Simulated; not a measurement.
input.yaml

```yaml
crystal:
  lattice:
    - [2.1957741689, 1.2677308075, 5.8737839432]
    - [-2.1957741689, 1.2677308075, 5.8737839432]
    - [0.0, -2.535461615, 5.8737839432]
  atoms:
    - { symbol: Cu, position: [0.5071551947, 0.5071551947, 0.5071551947], spin: 1.0 }
    - { symbol: As, position: [0.0047345028, 0.0047345028, 0.0047345028] }
    - { symbol: Se, position: [0.8684025699, 0.8684025699, 0.8684025699] }
    - { symbol: Se, position: [0.3687077326, 0.3687077326, 0.3687077326] }
basis:
  ecutwfc: 500
kpoints:
  mp_grid: { grid: [9, 9, 9] }
  band_path: { path: [VBM, CBM], npoints: 2 }
hamiltonian:
  xc: r2scan
scf:
  occupations: { method: gaussian, width: 0.02 }
output:
  forces: false
  stress: false
  eigenvalues: true
  populations: true
magnetization:
  spin_polarized: true
checkpoint:
  read: start.run
  write: ck
  compress: false
  write_wavefunctions: false
  write_every: 100000
```

Launched with
```bash
dft run input.yaml --threads 1 --pin off --max-ram 2560MiB --backend cpu --events-out ev --progress --plain --runs-dir out
```

Theory: DFT r2SCAN, scalar-relativistic, plane waves, PAW.

Abridged output:

```
Pseudopotentials: kind: paw
Pseudopotential: Cu, paw, valence charge 19, recommended cutoff 500 eV (meta_gga)
Pseudopotential: As, paw, valence charge 15, recommended cutoff 500 eV (meta_gga)
Pseudopotential: Se, paw, valence charge 16, recommended cutoff 500 eV (meta_gga)
Functional definition: r2SCAN
Crystal: 4 atoms, lattice volume = 98.103 Å³
Basis set: ecut = 500 eV, 2469 PW (Γ), FFT grids on a1−a2, a2, −a2+a3, exchange–correlation on 144×192×144 points (64 copies of the dense FFT grid, shifted against one another)
Bands: 41, of which v1, the nominal top of the filled ones, is band 33 counted from 1 (32 counted from 0)
Symmetry: 6 space group operations
Space group: R3m (ITA 160), of the structure as read, at distance tolerance 4.6e-5 Å
Magnetic group: BNS 160.65 (UNI 1295), of the structure as read, at distance tolerance 4.6e-5 Å
k-points: 85 of 729 (time reversal used)
Initial density: read from a saved state, or passed on in memory by an earlier SCF of this step, an earlier step, the calling program or the single point that the run made first
Stability of the state it starts from, as read at its close in the collinear treatment: not read, because the mixer in use, unlike msr1, does not test its closes by its own steps (another_mixer); its run was given moments
Starting moments: Σ|m| = 1 μB on 1 of 4 sites; this step starts from the density that it was given
Initial wavefunctions: pseudopotential atomic-orbital guess
Functional: x = r2scan, c = r2scan; τ floored in thin density (d = 2e-4 eV/Å³)
SCF iter   1: F=—  HF=-22452.148594 eV  |F-HF|=—  |Δ(HF+E_count)|=         —  Δρ=3.38e-7 (↑2.91e-7 ↓3.38e-7) dr2=3.66e-10  dr2_τ=3.37e-12  dr2_m=3.03e-11  M=0.000 μB ∫|m|=0.000 μB  β_m=0.30  ethr=1.37e-7  ⟨swp⟩=3.0  Hψ=43698  notcnv=0
spin=Collinear: Resta preconditioning applied to the charge; magnetization (m = ρ↑ − ρ↓) channel mixes plain (no charge-response kernel on spin).
SCF iter   2: F=-22452.148594 eV  HF=-22452.148594 eV  |F-HF|=1.09e-11  |Δ(HF+E_count)|=   4.93e-9  Δρ=2.28e-7 (↑2.28e-7 ↓2.08e-7) dr2=8.64e-11  dr2_τ=3.14e-12  dr2_m=2.11e-11  M=0.000 μB ∫|m|=0.000 μB  ethr=1.00e-12  ⟨swp⟩=5.7  Hψ=28131  notcnv=0
SCF 1 converged in 2 iterations: F = -22452.148594 eV  dr2 = 8.64e-11
WARN: the starting moments were not kept: the SCF closed with an absolute magnetisation of 1.8e-5 μB, where they sum to 1 μB in size (1 site). That is at most 0.1 of that sum. Measured as dr2_m measures the in/out step, that magnetisation stands 3.4e-11 eV from none, at or under the dr2_threshold of 1.0e-7 eV: it is no larger than a step whose dr2_m would equal this threshold. The system may hold no moment; this SCF shows only that its start led to no more than that. This SCF took its magnetisation from a saved state (the deck's checkpoint.read, a session's seed or a resume), or from the single point or search that the run made first, and not from the starting moments. Where the run's atoms  ...
this state was not tested for a lower state beside it, because the mixer in use, unlike msr1, does not test its closes by its own steps (another_mixer; see scf.mixing.algorithm and scf.lower_state_search)
SCF converged after 2 iterations
Magnetization: 0.0000 μB (33.0000 up, 33.0000 down)
Absolute magnetization: 0.0000 μB (∫|ρ↑−ρ↓|, with the PAW one-centre terms)
Spin contamination: 0.0000 ħ² per cell (⟨S²⟩ above its minimum at these occupations)
Per-site moments (μB) at R_I (Å): [(1.11076835e-6, 1.00634796), (-3.09696951e-6, 0.99097059), (-3.67411067e-7, 0.99097059), (3.91995969e-6, 1.00634796)]
Free energy (F): -22452.148594 eV
Harris-Foulkes:  -22452.148594 eV  (|F-HF|=1.09e-11)
Internal energy: -22452.148594 eV  (E = F + TS)
E sigma→0 (E₀):  -22452.148594 eV
Fermi energy:    8.208642 eV
--- Per-component energies (eV) ---
  E_band       = -1639.020904
  E_kinetic    = 635.704107
  E_local      = -12586.982070  (includes V_loc(G=0)·N_el)
  E_nonlocal   = -1451.415996
  E_hartree    = 6016.457993
  E_xc         = -350.404212
  E_vxc        = -414.906814  (∫ρ·V_xc dr)
  E_paw        = -7386.826364  (= ΣΔE_a)
  E_vpaw       = 122.017796  (= ΣTr[D̂ρ^β])
  E_aug_tail   = -0.000283  (compensation charges beyond the density's cutoff)
  E_vtau       = 23.645607  (kinetic-family band-sum trace: ∫τ·v_τ [+ j·A + Jᵃ·Aᵃ] dr)
  E_ewald      = -7323.393714
  E_core_change = -5.288056  (= ΣΔE_core)
  E_smearing   =  0.000000  (= −TS)
--- Band table (eV; the first three rows and the last of 170) ---
  k-point 0 ↑: bands = ["-107.5223", "-63.4388", "-63.3522", "-63.3522", "-41.5102", "-41.5102", "-41.3884", "-41.3884", "-41.3537", "-41.1117", "-41.0612", "-41.0612", "-40.9358", "-40.9358", "-29.7610", "-29.7610", "-29.7067", "-29.7067", "-29.7034", "-8.0279", "-5.8038", "-1.6254", "2.9403", "3.2580", "3.2580", "4.5278", "4.5278", "4.7910", "5.9440", "5.9440", "7.2553", "7.5746", "7.5746", "8.4754", "8.4754", "9.4196", "11.0229", "13.2622", "13.2622", "14.3750", "15.6862"]
  k-point 1 ↑: bands = ["-107.5223", "-63.4388", "-63.3522", "-63.3522", "-41.5102", "-41.5102", "-41.3884", "-41.3884", "-41.3537", "-41.1117", "-41.0612", "-41.0612", "-40.9358", "-40.9358", "-29.7610", "-29.7610", "-29.7067", "-29.7067", "-29.7034", "-7.9412", "-5.8045", "-1.8249", "2.4068", "3.1418", "3.8544", "4.5282", "4.5902", "4.7395", "5.9592", "5.9664", "7.0620", "7.2370", "7.4224", "8.5816", "8.7843", "9.9978", "10.9318", "13.1650", "13.5497", "14.8740", "15.8298"]
  k-point 2 ↑: bands = ["-107.5223", "-63.4388", "-63.3522", "-63.3522", "-41.5102", "-41.5101", "-41.3884", "-41.3884", "-41.3536", "-41.1117", "-41.0612", "-41.0612", "-40.9358", "-40.9358", "-29.7611", "-29.7608", "-29.7068", "-29.7067", "-29.7032", "-7.6910", "-5.8285", "-2.3343", "2.1478", "2.8776", "3.7954", "4.4817", "4.5524", "5.2048", "6.0023", "6.0194", "6.6238", "6.9158", "7.0896", "8.9082", "9.5657", "10.7131", "11.0235", "13.2936", "14.2843", "15.3891", "16.0301"]
  k-point 84 ↓: bands = ["-107.5223", "-63.4388", "-63.3522", "-63.3522", "-41.5102", "-41.5101", "-41.3884", "-41.3884", "-41.3537", "-41.1117", "-41.0612", "-41.0612", "-40.9358", "-40.9358", "-29.7610", "-29.7610", "-29.7067", "-29.7067", "-29.7034", "-7.7711", "-6.1812", "-1.5620", "2.9615", "3.1356", "3.8552", "4.3986", "4.5253", "4.6170", "5.9990", "6.0086", "6.4332", "7.0728", "7.1913", "8.7768", "9.1215", "10.1857", "11.0663", "13.7789", "14.2787", "14.5733", "15.1904"]
--- Löwdin populations: 4 sites ---
  site symbol q [e]    m [muB]
     0     Cu     18.4218     0.0000
     1     As     14.7076     0.0000
     2     Se     16.4475     0.0000
     3     Se     16.1802     0.0000
  spilling = 0.003682 (of n_electrons = 66.000000)
```

The calculation finished and met its thresholds.

The run starts from the saved density of an earlier one, so iterations and time are fewer than from atoms.

Run time: the run behind this (4 atoms in its input, 2 SCF iterations) took 4.3 min (wall time) on one thread (processor not recorded). The program was a development build.
